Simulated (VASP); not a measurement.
The system is GaAs.

```
As Ga
1.0
     3.99359    0.00000    0.00000
    -1.99680    3.45855    0.00000
     0.00000    0.00000    6.58611
As Ga
2 2
Direct
  0.66667 0.33333 0.87402
  0.33333 0.66667 0.37402
  0.66667 0.33333 0.49998
  0.33333 0.66667 0.99998
```

Measurements of this composition are mostly on another form, of space group No. 216.

```yaml
Program: VASP 6.6.1
Task: relaxation of cell and atoms
Functional: rev-vdW-DF2
Potentials_or_basis: VASP PAW PBE potentials, release 64 (As, Ga_d)
Cutoff: 600 eV
k_mesh: 8 × 8 × 4
Occupations: fermi-dirac, width 0.05 eV
Spin: no spin polarisation
```

At the start: pressure 1.8 GPa; volume 22.74 Å³/atom.

Problem. How do energy, volume and symmetry change on relaxing?

Solution. Over 3 steps the energy falls by 3.1 meV/atom and the volume is 23.32 Å³/atom (+2.6 %); space group P6_3mc (No. 186, to 0.05 Å).

Step by step:
```tsv
step	energy change (eV)	largest force (eV/Å)	pressure (GPa)	volume (Å³)
1	0.0000	0.0216	1.78	90.97
2	-0.0102	0.0059	-0.60	94.34
3	-0.0122	0.0055	0.02	93.29
```

Final structure:
```yaml
crystal:
  lattice:
    - [4.02713, 0.00000, 0.00000]
    - [-2.01357, 3.48760, 0.00000]
    - [0.00000, 0.00000, 6.64230]
  atoms:
    - { symbol: As, position: [0.66667, 0.33333, 0.87391] }
    - { symbol: As, position: [0.33333, 0.66667, 0.37391] }
    - { symbol: Ga, position: [0.66667, 0.33333, 0.50009] }
    - { symbol: Ga, position: [0.33333, 0.66667, 0.00009] }
```

Caveat: the PAW data sets were made with another functional, which shifts forces and pressure a little.

Time and hardware: the rev-vdW-DF2 cell relaxation behind this (4 atoms in its input) needed 4.8 min (wall time) on one MPI rank of Intel Xeon Platinum 8559C (Emerald Rapids). Launch command: `mpirun -np 1 vasp_std > vasp.out`. The host was shared with other jobs.
